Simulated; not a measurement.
**⁷³Ge NMR of the central transition in TiGe₂O₆**

Cell: a Materials Project structure (computed, not necessarily an observed phase), taken as it stands.

Space group C2/c (No. 15); a = 10.0582, b = 9.0511, c = 5.5925 Å, β = 108.39°.

```csv
site,Wyckoff,site symmetry,x,y,z
Ti,4e,2,0.5000,0.6070,0.7500
Ge,8f,1,0.7055,0.9143,0.7728
O7,8f,1,0.6343,0.0194,0.5003
O11,8f,1,0.6362,0.2668,0.2143
O15,8f,1,0.8919,0.9320,0.8837
```

One atom of each set is listed; the run and its k-mesh use a cell of 18 atoms with edges of 6.77, 6.77, 5.59 Å.

Computed with an electronic-structure code: DFT, PBE, plane waves and PAW, scalar-relativistic, 420 eV cutoff, Γ-centred 4×4×5 k-points, Fermi–Dirac smearing 0.02 eV.

⁷³Ge has I = 9/2 and Q = -196.0 mb (Pyykkö 2018); at 21.1 T its Larmor frequency is ν₀ = 31.4 MHz. Only the quadrupole interaction is simulated: positions count from each site's isotropic chemical shift, and shift anisotropy, dipolar and J coupling are left out.

Task: Give C_Q, η, the quadrupolar product P_Q = |C_Q|(1 + η²/3)^½, the second-order isotropic shift and the breadth of the pattern (static powder) for each Ge site.

Result: 

```tsv
site	first shell	C_Q (MHz)	η	P_Q (MHz)	δ_QIS (ppm)	breadth (kHz)
Ge	4 O at 1.75–1.79 Å	-15.1	0.32	15.4	-333	67.8
```

δ_QIS = −(ν_Q²/30ν₀²)[I(I+1) − 3/4](1 + η²/3) × 10⁶ ppm with ν_Q = 3|C_Q|/[2I(2I−1)]; it falls as 1/B₀² in ppm, and the breadth as 1/B₀ in kHz.

The largest force is 0.3 eV/Å, so the atoms aren't at the calculated equilibrium and relaxing them would move these values.

The run took 54 s of wall time (54 s of CPU time) and 0.94 GiB at its peak, on 1 thread of AMD EPYC 7R43 64-Core Processor (Zen 3) (x86_64; 50 cores open to the job, memory cap 2.5 GiB, no GPU), a shared host with a load of 0.5 a core.
